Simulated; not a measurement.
MnBr2:

```
CELL_PARAMETERS angstrom
3.82000 0.00000 0.00000
-1.91000 3.30822 0.00000
0.00000 0.00000 6.19000
ATOMIC_POSITIONS crystal
Br 0.66667 0.33333 0.75000
Br 0.33333 0.66667 0.25000
Mn 0.00000 0.00000 0.00000
```

Base run:

* Program: an electronic-structure code
* Functional: r2SCAN
* Potentials or basis: all-electron LAPW, scalar-relativistic
* Cutoff: 216 eV (chosen from the basis error)
* Basis error allowed: 0.002 eV/atom
* k mesh: 8 × 8 × 5
* Occupations: fermi-dirac, width 0.05 eV
* Spin: collinear spin, ferromagnetic start
* Starting moments: [0.0, 0.0, 4.0] μB

Its results: band gap on the k mesh 2.53 eV, indirect (least direct gap 2.61 eV); pressure 0.6 GPa; net moment 5.00 μB per cell; site moments Br +0.10; Mn +4.64 μB; largest force 0.239 eV/Å.

Problem. The run is repeated on the same cell with these changes: functional from r2SCAN to PBEsol. What comes out?

Solution. Band gap on the k mesh 1.36 eV, indirect (least direct gap 1.44 eV); pressure -1.4 GPa; net moment 5.00 μB per cell; site moments Br +0.12; Mn +4.55 μB; largest force 0.399 eV/Å.

r2SCAN gives the wider gap, since meta-GGAs in the generalised Kohn-Sham scheme recover part of the derivative discontinuity.

Caveats: the cell's inner coordinates are idealised or old, which leaves forces on the atoms; this functional lacks dispersion, which binds the layers, so the pressure and a relaxed spacing across them are unreliable (some runs).

Wall time of the runs with 3 atoms in the input: PBEsol band structure, 25 s; r2SCAN band structure, 34 s. They ran on 4 threads of AMD EPYC 7R43 (Zen 3). Launch command: `dft run input.yaml --threads 4 --pin off --max-ram 12288MiB --backend cpu --events-out ev --progress --plain --runs-dir out`. Each time covers all that its run computed. The hosts were shared, so the times are rough. The program was a development build.
